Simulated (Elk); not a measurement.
Bands of SmP

```yaml
crystal:
  lattice:
    - [0.00000, 2.88000, 2.88000]
    - [2.88000, 0.00000, 2.88000]
    - [2.88000, 2.88000, 0.00000]
  atoms:
    - { symbol: Sm, position: [0.00000, 0.00000, 0.00000] }
    - { symbol: P, position: [0.50000, 0.50000, 0.50000] }
```

Atoms are numbered in the order listed.

The conventional cell has a = 5.760 Å, b = 5.760 Å, c = 5.760 Å, α = 90.00°, β = 90.00°, γ = 90.00°. Around Sm (atom 1) lie 6 P at 2.88 Å. P (atom 2) has 6 Sm at 2.88 Å as nearest neighbours.

The cell comes from COD entry 9008718, which wasn't checked; take it as a given geometry.

Where the f shell is localised, expect the real compound to differ from this run without U.

Runs of this kind can end on a higher state of the open shell or of the magnetic order, so this needn't be the ground state of the method.

No spin–orbit coupling, which matters for the heavy atoms here.

The calculation used DFT, PBE, all-electron APW+lo, Dirac cores, scalar-relativistic bands in Elk 11.2.3 with local patches.

Numerical set-up: a Γ-centred 10×10×10 k mesh, Fermi–Dirac smearing of 0.0544 eV, R·Kmax = 8 on the mean sphere radius, lmax = 10, spin-polarised from start moments Sm1 up, ending with a cell moment of 5.16 μB; Elk's stock basis has no local orbital for empty d or f shells, so empty levels can lie too high; no run of a second program bears this one out, and levels, gaps and moments can depend on Elk's basis and start.

Points in fractions of the reciprocal vectors of this cell: Γ (0, 0, 0), X (0.5, 0, 0.5), U (0.625, 0.25, 0.625), K (0.375, 0.375, 0.75), L (0.5, 0.5, 0.5), W (0.5, 0.25, 0.75). The path joins them by straight lines in the order Γ–X–U–K–Γ–L–W–X; legs that retrace an earlier one aren't tabulated. Energies are in eV from the Fermi level.

**Question.** Metal or insulator at this level of theory?

**Answer.** No gap opens: metallic or semimetallic.

**Question.** Tabulate bands 10 to 15 of the spin-up channel, counted from the lowest band of the run, along the path.

**Answer.** 
```tsv
k (1/Å)	point	band 10	band 11	band 12	band 13	band 14	band 15
0.00	Γ	-0.38	-0.34	-0.06	1.78	1.80	1.80
0.16		-0.38	-0.35	-0.06	1.03	1.44	1.46
0.31		-0.39	-0.37	-0.06	0.33	1.11	1.13
0.47		-0.38	-0.38	-0.05	0.05	0.93	0.95
0.62		-0.35	-0.34	-0.06	-0.04	0.86	0.88
0.78		-0.31	-0.30	-0.11	-0.02	0.56	0.86
0.93		-0.27	-0.26	-0.13	0.03	0.31	0.90
1.09	X	-0.26	-0.25	-0.13	0.08	0.19	0.92
1.22		-0.28	-0.25	-0.14	0.02	0.08	0.78
1.35		-0.36	-0.25	-0.14	-0.12	0.08	0.45
1.48	U	-0.43	-0.24	-0.16	-0.14	0.08	0.15
1.61		-0.44	-0.25	-0.15	-0.13	0.04	0.08
1.74		-0.45	-0.26	-0.15	-0.11	-0.04	0.08
1.88		-0.46	-0.26	-0.15	-0.10	-0.06	0.08
2.01		-0.45	-0.25	-0.15	-0.11	0.03	0.08
2.14	K	-0.44	-0.24	-0.15	-0.12	0.08	0.13
2.29		-0.47	-0.24	-0.15	-0.11	-0.07	0.08
2.43		-0.48	-0.29	-0.14	-0.10	-0.08	0.09
2.58		-0.47	-0.33	-0.12	-0.07	-0.03	0.12
2.72		-0.45	-0.35	-0.09	0.02	0.07	0.23
2.87		-0.43	-0.36	-0.07	0.18	0.29	0.50
3.01		-0.41	-0.35	-0.06	0.55	0.70	0.92
3.16		-0.39	-0.35	-0.06	1.21	1.32	1.42
3.30	Γ	-0.38	-0.34	-0.06	1.78	1.80	1.80
3.46		-0.39	-0.35	-0.06	1.16	1.30	1.31
3.62		-0.42	-0.35	-0.07	0.47	0.68	0.68
3.77		-0.44	-0.36	-0.09	0.15	0.24	0.25
3.93		-0.47	-0.36	-0.14	0.00	0.02	0.07
4.09		-0.49	-0.37	-0.17	-0.09	-0.08	0.07
4.25	L	-0.49	-0.37	-0.18	-0.12	-0.10	0.07
4.37		-0.48	-0.36	-0.18	-0.12	-0.10	0.07
4.50		-0.47	-0.34	-0.17	-0.12	-0.09	0.08
4.63		-0.46	-0.30	-0.17	-0.11	-0.08	0.08
4.76		-0.46	-0.27	-0.16	-0.10	-0.07	0.08
4.89		-0.45	-0.25	-0.15	-0.10	-0.08	0.08
5.02	W	-0.46	-0.21	-0.15	-0.12	-0.09	0.08
5.15		-0.43	-0.23	-0.14	-0.14	-0.01	0.09
5.29		-0.36	-0.24	-0.14	-0.10	0.08	0.23
5.43		-0.29	-0.25	-0.14	0.03	0.08	0.65
5.56	X	-0.26	-0.25	-0.13	0.08	0.19	0.92
```

Time and hardware: the Elk run behind this (2 atoms in its input) took 3.8 min of wall time on one thread (processor not recorded).
